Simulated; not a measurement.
Crystal: EuFe2As2.

```
Eu As Fe
1.0
    -1.95310    1.95310    6.06235
     1.95310   -1.95310    6.06235
     1.95310    1.95310   -6.06235
Eu As Fe
1 2 2
Direct
  0.00000 0.00000 0.00000
  0.63750 0.63750 0.00000
  0.36250 0.36250 0.00000
  0.75000 0.25000 0.50000
  0.25000 0.75000 0.50000
```

Base run:

| Quantity | Value |
| --- | --- |
| Program | unnamed code |
| Functional | PBE |
| Potentials or basis | built-in PAW |
| Cutoff | 420 eV (not typed: the program's choice for these potentials) |
| k mesh | 10 × 10 × 10 |
| Occupations | fermi-dirac, width 0.05 eV |
| Spin | no spin polarisation |

Its results: band gap on the k mesh none (metal or under the smearing width); pressure -9.7 GPa; largest force 0.849 eV/Å.

The run is repeated on the same cell with these changes: spin from no spin polarisation to collinear spin, random start. What comes out?

Band gap on the k mesh none (metal or under the smearing width); pressure -2.9 GPa; net moment -7.01 μB per cell; site moments Eu -6.78; As +0.02; Fe +1.63, -1.66 μB; largest force 0.528 eV/Å.

Caveats: without U or exact exchange the f levels are misplaced, which can close gaps and shift moments and volumes; spin-orbit coupling is left out, which moves the levels of the heavy elements (some runs); the starting moments weren't kept (some runs).

Time and hardware: of two timed runs behind this (PBE single point; inputs of 5 atoms), the shorter took 35 s of wall time and the longer 5.1 min, on 2 threads of Arm Neoverse V2. Launch command: `dft run input.yaml --threads 2 --pin off --max-ram 5632MiB --backend cpu --events-out ev --progress --plain --runs-dir out`. The hosts were shared, so the times are rough. The program was a development build.
